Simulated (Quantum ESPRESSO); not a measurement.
CrCuSe2 under changes of volume

One of the cells (18.890 Å³/atom); the others are scaled copies at fixed shape and fractional positions:

```xyz
4
Lattice="1.8380 1.0612 6.4567 -1.8380 1.0612 6.4567 0.0000 -2.1223 6.4567" Properties=species:S:1:pos:R:3 pbc="T T T"
Se    0.0000    0.0000    5.0556
Se    0.0000    0.0000   14.3144
Cu    0.0000    0.0000   16.5807
Cr    0.0000    0.0000    0.0000
```

| Property | Result |
| --- | --- |
| Program | Quantum ESPRESSO 7.5 |
| Functional | LDA |
| Potentials or basis | GBRV 1.5 LDA |
| Cutoff | 762 eV |
| Density cutoff | 6095 eV |
| k mesh | 6 × 6 × 6 |
| Occupations | fermi-dirac, width 0.05 eV |
| Spin | collinear spin, ferromagnetic start |
| Starting moments | [0.0, 0.0, 0.6, 3.0] μB |

```tsv
volume (Å³/atom)	energy over the lowest point (meV/atom)	pressure (GPa)	moment (μB per cell)
17.757	0.00	-0.8	2.88
18.134	3.56	-2.7	2.93
18.512	11.23	-4.3	2.96
18.890	?	?	?
19.268	37.73	-7.1	2.99
19.646	55.76	-8.4	3.00
20.023	76.56	-9.4	3.00
```

Task: What does the run at 18.890 Å³/atom give?

Result: Energy over the lowest point 22.75 meV/atom; pressure -5.8 GPa; moment 2.98 μB per cell.

Worked out: A Birch-Murnaghan fit of order 3 (a polynomial in V^(-2/3)) to the other rows has its minimum at 17.65 Å³/atom, just outside them, with B0 = V·E''(V) = 94 GPa and B' = 3.7 at fixed shape and positions, which overstates the stiffness. It gives 22.77 meV/atom at 18.890 Å³/atom, against the run's 22.75, and -dE/dV = -5.6 GPa, against -5.8. A parabola through the other rows of the moment, of slope 0.0501 μB per Å³/atom there, gives 2.98 μB, against the run's 2.98.

Energies are extrapolated to zero smearing.

Caveats: only a ferromagnetic start was run, and an antiferromagnetic order may lie lower in energy.

Time and hardware: 7 timed runs behind this (LDA single point; inputs of 4 atoms) needed 4.4 to 8.3 min of wall time each (median 6.5 min), on 2 MPI ranks of Intel Xeon Platinum 8488C (Sapphire Rapids). Launch command: `OMP_NUM_THREADS=1 mpirun -n 2 pw.x -nk 2 -in pw.in > pw.out`. The hosts were shared with other jobs.
